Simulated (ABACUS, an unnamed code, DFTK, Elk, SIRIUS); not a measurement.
# Fitting the PBE energy curve of YN

```
Y N
1.0
     0.00000    2.43850    2.43850
     2.43850    0.00000    2.43850
     2.43850    2.43850    0.00000
Y N
1 1
Direct
  0.00000 0.00000 0.00000
  0.50000 0.50000 0.50000
```

The cell was scaled at fixed shape and fractions and run with SIRIUS, PseudoDojo 0.4.1 PBE standard (scalar relativistic), cutoff 1152 eV; PBE, k mesh 9 × 9 × 9 on the cell of 2 atoms, fermi-dirac occupations of 0.05 eV, no spin polarisation, no spin-orbit coupling. Energies are those that the program minimises, any entropy of the smearing included.

```csv
V (Å³/atom),energy over the lowest row (meV/atom)
13.6300,49.28
13.9200,26.25
14.2100,?
14.5000,2.31
14.7900,0.00
15.0800,3.29
15.3700,11.65
```

Task: Fit the third-order Birch-Murnaghan form, give V0, B0 and B′, and predict the energy left open.

Result: With y = (V0/V)^(2/3), E = E0 + (9 V0 B0/16) [(y - 1)³ B′ + (y - 1)² (6 - 4y)]. Least squares through the rows shown give V0 = 14.7600 Å³/atom, E0 = -0.03 meV, B0 = 159.3 GPa (1 eV/Å³ = 160.218 GPa) and B′ = 4.17, with a largest miss of 0.02 meV. At V = 14.2100 the form with these constants gives 10.85 meV; the run gave 10.84 meV an atom. Other set-ups at this level, from all their volumes (Å³/atom, GPa): ABACUS, PseudoDojo NC SR 0.4.1 PBE standard, plane waves: V0 14.756, B0 159.3; the unnamed code, unnamed-code PAW (earlier soft set): V0 14.763, B0 159.2; DFTK, PseudoDojo SR PBE 0.4.1 standard (PBE): V0 14.759, B0 159.2; Elk, all-electron APW+lo, large basis: V0 14.762, B0 159.

The fitted curve reproduces the omitted energy almost exactly, 10.85 against 10.84 meV per atom, so the third-order form is adequate over this range. Because that point lies between fitted volumes, it tests interpolation and says little about behaviour under stronger compression.

The resistance to volume change reflects strong attraction between formally trivalent yttrium and nitride ions, supplemented by N 2p–Y 4d covalency, balanced against short-range Pauli repulsion. This repulsion grows faster on compression than the attraction does, which makes the well steeper on the small-volume side and the bulk modulus rise with pressure, as the positive B′ expresses.

The close match with the all-electron values, 14.762 Å³/atom and 159 GPa, suggests that treating the core through pseudopotentials contributes little to the equilibrium volume or stiffness. What error remains against experiment probably lies mainly with the functional, since PBE tends to overestimate volumes and soften lattices, and agreement between codes cannot reveal a bias they all share.

Wall time of the runs with 2 atoms in the input: PBE equation of state in the unnamed code, 7.6 s on one thread. The hosts were shared with other jobs. The unnamed code was a development build.
